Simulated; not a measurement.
input.yaml

```yaml
crystal:
  lattice:
    - [0.0, 2.5208522565, 2.5208522565]
    - [2.5208522565, 0.0, 2.5208522565]
    - [2.5208522565, 2.5208522565, 0.0]
  atoms:
    - { symbol: Th, position: [0.0, 0.0, 0.0] }
hamiltonian:
  xc: rpbe
  pseudopotentials:
    kind: paw_fr
    paw:
      Th: "pseudopotentials/Th.paw"
basis:
  ecutwfc: 420
  fft_grid_basis: typed
kpoints:
  mp_grid: { grid: [11, 11, 11], shift: [0, 0, 0] }
magnetization:
  noncollinear: true
  spin_orbit: true
scf:
  occupations: { method: fermi_dirac, width: 0.1 }
```

and its output:

```
Engine: dft, aarch64-unknown-linux-gnu
Pseudopotentials: kind: paw_fr
Pseudopotential: Th, paw_fr, valence charge 12, recommended cutoff 420 eV (normal) 
Functional definition: RPBE
  parameter kappa = 0.804
  parameter beta = 0.06672455060314922
  exchange = rpbe_x(kappa = kappa, mu = beta*pi^2/3)
  correlation = pbe_c(beta = beta)
non-collinear run that drives no moment, with spin-orbit: no starting moment large enough to seed its density (crystal.atoms[].spin), no starting occupations that ask for one, no magnetisation constraint and no magnetic field, so the semilocal B_xc is pinned to zero
Crystal: 1 atoms, lattice volume = 32.039 Å³
Basis set: ecut = 420 eV, 609 PW (Γ)
Bands: 20, of which v1, the nominal top of the filled ones, is band 12 counted from 1 (11 counted from 0)
Symmetry: 48 space group operations + 48 with time reversal
Magnetic group: BNS 225.117 (UNI 1619), of the structure as read, at distance tolerance 3.2e-5 Å
k-points: 56 of 1331
Projection manifold: j_resolved (fully-relativistic pseudo-atomic orbitals)
Non-local potential: Th, projectors of the file, l = 0: 3, l = 1: 4, l = 2: 4, l = 3: 6
PAW form: soft (Blöchl's): semilocal exchange-correlation on the pseudo side does not see the compensation charge
PAW frozen core: Th, regenerated for the run's functional, and the local potential with it (the file was generated under x = pbe(κ = 0.804, μ = 0.2195149727645171), c = pbe(β = 0.06672455060314922))
PAW one-centre angular grid: Th, 590 points (default); XC on 64 Gauss nodes
Initial density: superposition of atomic densities (chi_scale 0.1, normalization cell)
Initial wavefunctions: pseudopotential atomic-orbital guess
Functional: x = rpbe, c = pbe(β = 0.06672455060314922)
SCF iter   1: F=—  HF=-13325.172792 eV  |F-HF|=—  |Δ(HF+E_count)|=         —  Δρ=2.97e-2  dr2=4.30e-1  dr2_m=0.00e0 (ungated)  ethr=3.10e-3  |M|=0.00e0 ∫|m|=0.00e0 μB  |m|>n=0.0e0 m-floor=0.0e0 τ_xc=0.0e0  β_m=0.30  ⟨swp⟩=4.2  Hψ=3051  notcnv=0
SCF iter   2: F=—  HF=-13325.095509 eV  |F-HF|=—  |Δ(HF+E_count)|=   7.73e-2  Δρ=2.22e-2  dr2=2.45e-1  dr2_m=0.00e0 (ungated)  ethr=3.10e-3  |M|=0.00e0 ∫|m|=0.00e0 μB  |m|>n=0.0e0 m-floor=0.0e0 τ_xc=0.0e0  β_m=0.65  ⟨swp⟩=2.0  Hψ=977  notcnv=0
SCF iter   3: F=—  HF=-13324.991167 eV  |F-HF|=—  |Δ(HF+E_count)|=   1.04e-1  Δρ=2.89e-3  dr2=2.26e-3  dr2_m=0.00e0 (ungated)  ethr=2.04e-3  |M|=0.00e0 ∫|m|=0.00e0 μB  |m|>n=0.0e0 m-floor=0.0e0 τ_xc=0.0e0  β_m=0.82  ⟨swp⟩=3.2  Hψ=1288  notcnv=0
SCF iter   4: F=—  HF=-13324.991991 eV  |F-HF|=—  |Δ(HF+E_count)|=   8.24e-4  Δρ=6.93e-4  dr2=2.46e-4  dr2_m=0.00e0 (ungated)  ethr=1.88e-5  |M|=0.00e0 ∫|m|=0.00e0 μB  |m|>n=0.0e0 m-floor=0.0e0 τ_xc=0.0e0  β_m=0.82  ⟨swp⟩=2.0  Hψ=1133  notcnv=0
SCF iter   5: F=—  HF=-13324.991894 eV  |F-HF|=—  |Δ(HF+E_count)|=   9.65e-5  Δρ=5.33e-5  dr2=1.06e-6  dr2_m=0.00e0 (ungated)  ethr=2.05e-6  |M|=0.00e0 ∫|m|=0.00e0 μB  |m|>n=0.0e0 m-floor=0.0e0 τ_xc=0.0e0  β_m=0.88  ⟨swp⟩=2.5  Hψ=894  notcnv=0
SCF iter   6: F=—  HF=-13324.991894 eV  |F-HF|=—  |Δ(HF+E_count)|=   9.83e-8  Δρ=1.01e-5  dr2=5.00e-8  dr2_m=0.00e0 (ungated)  ethr=8.33e-10  |M|=0.00e0 ∫|m|=0.00e0 μB  |m|>n=0.0e0 m-floor=0.0e0 τ_xc=0.0e0  β_m=0.86  ⟨swp⟩=3.0  Hψ=1434  notcnv=0
SCF iter   7: F=-13324.991894 eV  HF=-13324.991894 eV  |F-HF|=1.07e-10  |Δ(HF+E_count)|=   1.64e-8  Δρ=7.05e-7  dr2=1.98e-10  dr2_m=0.00e0 (ungated)  ethr=4.17e-10  |M|=0.00e0 ∫|m|=0.00e0 μB  |m|>n=0.0e0 m-floor=0.0e0 τ_xc=0.0e0  ⟨swp⟩=1.0  Hψ=1709  notcnv=0
SCF 1 converged in 7 iterations: F = -13324.991894 eV  dr2 = 1.98e-10
SCF converged after 7 iterations
Magnetization: |M| = 0.0000 μB,  M = (+0.0000, +0.0000, +0.0000) μB
Absolute magnetization: 0.0000 μB (∫|m|)
  site 0: m = (+0.0000, +0.0000, +0.0000) μB, |m| = 0.0000 μB  (R = 1.47 Å)
Free energy (F): -13324.991894 eV
Harris-Foulkes:  -13324.991894 eV  (|F-HF|=1.07e-10)
Internal energy: -13324.949668 eV  (E = F + TS)
E sigma→0 (E₀):  -13324.970781 eV
Entropy (-TS):   -0.042227 eV (-42.227 meV/atom)
Fermi energy:    15.841640 eV
--- Per-component energies (eV) ---
  E_band       = -1.542568
  E_kinetic    = 227.739308
  E_local      = -318.808286  (includes V_loc(G=0)·N_el)
  E_nonlocal   = 155.648378
  E_hartree    = 78.769119
  E_xc         = -390.105417
  E_vxc        = -177.277641  (∫ρ·V_xc dr)
  E_paw        = -12135.328575  (= ΣΔE_a)
  E_vpaw       = -46.382788  (= ΣTr[D̂ρ^β])
  E_aug_tail   = -0.000000  (compensation charges beyond the density's cutoff)
  E_ewald      = -942.829544
  E_core_change = -0.034649  (= ΣΔE_core)
  E_smearing   = -0.042227  (= −TS)
  E_closure    = 0.000000  (closes the sum)
  Σ components = -13324.991894   (vs F -13324.991894, Δ=0.00e0)
```

The run behind this took 2.9 s of wall time on 4 threads (processor not recorded). The program was a development build.
